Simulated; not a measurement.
# Na2Te: properties at the relaxed cell

One table from this session's results is given with a row withheld; the runs are named, their logs left out.

The COD entry's cell or inner coordinates are ideal or old and differ from later refinements, so a difference from it is no clean test against experiment.

Method: DFT r2SCAN, scalar-relativistic, plane waves, PAW.

## Starting point

It takes space group Fm-3m (No. 225, cubic). Conventional cell: a = 7.279 Å, b = 7.279 Å, c = 7.279 Å, α = 90.00°, β = 90.00°, γ = 90.00°. Around Na (site symmetry -43m) lie 4 Te at 3.15 Å. Te (site symmetry m-3m) has 8 Na at 3.15 Å as nearest neighbours.

As a file:

```
CELL_PARAMETERS angstrom
0.00000 3.63926 3.63926
3.63926 0.00000 3.63926
3.63926 3.63926 0.00000
ATOMIC_POSITIONS crystal
Na 0.25000 0.25000 0.25000
Na 0.75000 0.75000 0.75000
Te 0.00000 0.00000 0.00000
```

This cell was relaxed beforehand with the same method: volume 32.13 Å³/atom, gap on the mesh 2.67 eV.

Set-up of the first run:

File input.yaml:

```yaml
crystal:
  lattice:
    - [0.0, 3.6024973527, 3.6024973527]
    - [3.6024973527, 0.0, 3.6024973527]
    - [3.6024973527, 3.6024973527, 0.0]
  atoms:
    - { symbol: Na, position: [0.25, 0.25, 0.25] }
    - { symbol: Na, position: [0.75, 0.75, 0.75] }
    - { symbol: Te, position: [0.0, 0.0, 0.0] }
basis:
  ecutwfc: 500
kpoints:
  mp_grid: { grid: [6, 6, 6] }
hamiltonian:
  xc: r2scan
scf:
  occupations: { method: gaussian, width: 0.02 }
output:
  forces: true
  stress: true
  eigenvalues: true
```

On the command line:

```bash
dft run input.yaml --threads 1 --pin off --max-ram 2560MiB --backend cpu --events-out ev --progress --plain --runs-dir out
```

Steps of the session up to this table: Volume × 0.97; Volume × 1.03; Volume × 0.94; The cell scaled to 1.06 of its volume; The cell scaled to 0.91 of its volume; Volume × 1.10; Volume × 0.88.

One of the session's tables, all rows but one given; the rest of the session is left out.

It belongs to the step «Fit of the equation of state». 

| volume (Å³/atom) | energy above the lowest point (meV/atom) | pressure (GPa) | gap on the mesh (eV) |
| --- | --- | --- | --- |
| 28.277 | 37.5 | 3.48 | 3.06 |
| 29.241 | 19.9 | 2.39 | 2.95 |
| 30.205 | 8.3 | 1.46 | 2.85 |
| 31.169 | ? | ? | ? |
| 32.133 | 0.0 | 0.00 | 2.67 |
| 33.097 | 1.8 | -0.57 | 2.58 |
| 34.061 | 6.7 | -1.06 | 2.51 |
| 35.346 | 17.5 | -1.60 | 2.41 |

**Question.** Estimate the row for volume (Å³/atom) = 31.169.

Worked estimate for «energy above the lowest point (meV/atom)». A straight line through the neighbours (30.205, 8.3) and (32.133, 0.0) gives 8.3 + (0.0 − 8.3) × (31.169 − 30.205) / (32.133 − 30.205) = 4.2; a parabola fitted to 4 rows on both sides gives 1.9.

The run gave: energy above the lowest point (meV/atom): 2.0; pressure (GPa): 0.67; gap on the mesh (eV): 2.76. In «energy above the lowest point (meV/atom)» the line misses by +2.2 and the parabola by -0.1.

Wall times with 3 atoms in the input, where recorded: r2SCAN single point (7 runs), 4.7 to 5.7 s each; r2SCAN cell relaxation, 21 s. They ran on one thread of Arm Neoverse V1. The times give a sense of scale, and aren't a controlled comparison. The hosts were shared with other jobs. The program was a development build.
